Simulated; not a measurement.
Barrier of one jump, Li in Si₇Ge

Method: DFT PBE, scalar-relativistic, plane waves, PAW. Settings: 420 eV cutoff, 3×3×3 k-mesh, Gaussian smearing of 0.02 eV, no spin polarisation.

Host crystal, relaxed:

```
CELL_PARAMETERS angstrom
5.50071 0.00000 0.00000
0.00000 5.50071 0.00000
0.00000 0.00000 5.50071
ATOMIC_POSITIONS crystal
Si 0.25290 0.25290 0.25290
Si 0.00000 0.50000 0.50000
Si 0.50000 0.50000 0.00000
Si 0.50000 0.00000 0.50000
Si 0.74710 0.25290 0.74710
Si 0.74710 0.74710 0.25290
Si 0.25290 0.74710 0.74710
Ge 0.00000 0.00000 0.00000
```

In a supercell of 16 host sites with charge +1, interstitial Li hops to an equivalent place, moving 3.84 Å between the relaxed ends. Climbing-image nudged elastic band at fixed cell with images 0 (start) to 6 (end), the path measured over all atoms, converged to 0.05 eV/Å; the order of the saddle wasn't checked, and the small cell leaves errors of about a tenth of an eV.

Supercell rows in host cell vectors: -1 1 0; 0 1 -1; -1 0 -1. Li was set at (0.250, 0.250, 0.750) of the host cell.

At the relaxed start Li has 1 Ge at 2.42 Å, 3 Si at 2.43 Å, 3 Si at 2.77 Å, 3 Si at 2.78 Å.

Question: How high is the barrier, and where does the atom pass?

Answer: 0.51 eV at image 4, where Li has 2 Si at 2.37 Å, 1 Ge at 2.38 Å, 3 Si at 2.38 Å.

Cost: 1 run of about 26 core-minutes, on Intel Xeon Platinum 8259CL (Skylake/Cascade Lake) (shared hosts).